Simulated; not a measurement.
**ZnS with Cl replacing S — gradients around a point defect**

Defect: Cl replacing S, cell charge +1, 54 atoms; a supercell of ZnS (zinc blende type, F-43m) built from an entry of the Crystallography Open Database (COD), with the ions relaxed around the defect (PBE).

Space group F-43m (No. 216); a = 16.2435 Å.

```
site  Wyckoff  site symmetry       x       y       z
 Zn1      16e            .3m  0.4086  0.0914  0.4086
 Zn3      24g           2.mm  0.7500  0.0837  0.7500
 Zn5      48h            ..m  0.7515  0.9170  0.5830
Zn14       4d           -43m  0.7500  0.7500  0.7500
Zn18      16e            .3m  0.0834  0.5834  0.9166
  Cl       4a           -43m  0.5000  0.0000  0.5000
 S29      48h            ..m  0.6670  0.9989  0.6670
 S32      16e            .3m  0.8332  0.8332  0.6668
 S36      16e            .3m  0.1666  0.6666  0.8334
 S42      24f           2.mm  0.0000  0.6662  0.0000
```

One atom of each set is listed; the run and its k-mesh use a cell of 54 atoms with edges of 11.49, 11.49, 11.49 Å.

The numbers come from a DFT calculation (PBE, plane waves and PAW (field gradients read without the response of the frozen cores, which leaves them typically 4 to 6 % off), scalar-relativistic, 420 eV cutoff, Γ-centred 3×3×3 k-points, Fermi–Dirac smearing 0.01 eV, cell charge +1).

V_zz is the principal component of the electric field gradient with the largest magnitude, η = (V_xx − V_yy)/V_zz and C_Q = eQV_zz/h.

Moments used: Q(35Cl) = -81.12 mb; Q(67Zn) = 122.0 mb; Q(33S) = -69.40 mb.

Problem. List the sites by distance from the defect with their parameters.

Solution. The run is not spin-polarised.

| site | atoms alike | distance (Å) | V_zz (10²¹ V/m²) | η | C_Q (MHz) |
| --- | --- | --- | --- | --- | --- |
| Cl | 1 | 0.00 | 0.00 | – | 0 |
| Zn1 | 4 | 2.57 | 9.10 | 0.00 | 26.8 |
| S29 | 12 | 3.84 | 1.20 | 0.19 | -2.01 |
| Zn5 | 12 | 4.51 | -0.65 | 0.84 | -1.91 |
| S42 | 6 | 5.42 | 0.23 | 0.15 | -0.387 |
| Zn3 | 6 | 5.90 | 0.46 | 0.74 | 1.34 |
| S36 | 4 | 6.63 | -0.22 | 0.00 | 0.369 |
| S32 | 4 | 6.63 | -0.085 | 0.00 | 0.142 |
| Zn18 | 4 | 7.03 | -0.015 | 0.00 | -0.043 |
| Zn14 | 1 | 7.03 | 0.00 | – | 0 |

In the pure host every site is cubic and has no gradient, so all of these come from the defect and its images; values under about 0.05 can also be noise of the relaxation.

The impurity has 4 Zn at 2.57 Å.

The defect repeats with the cell of 54 atoms, so it feels its images. Zn3, S36, S32, Zn18 and Zn14 lie about as near to a second image as to the first, so V_zz and η there (zeros too) aren't those beside a lone defect. The relaxation keeps the site symmetry -43m of the start, so the impurity can't leave its site; a start off the site could end lower. A uniform background compensates the cell's charge.

Cost: the run behind this (54 atoms in its input) took 75 s of wall time on 4 threads of AMD EPYC 9R45 (Zen 5), with a peak memory of 6.3 GiB. The command was `dft run input.yaml --threads 4 --pin off --max-ram 8192MiB --backend cpu --events-out ev --progress --plain --runs-dir out`. The machine was shared with other jobs. The program was a development build.
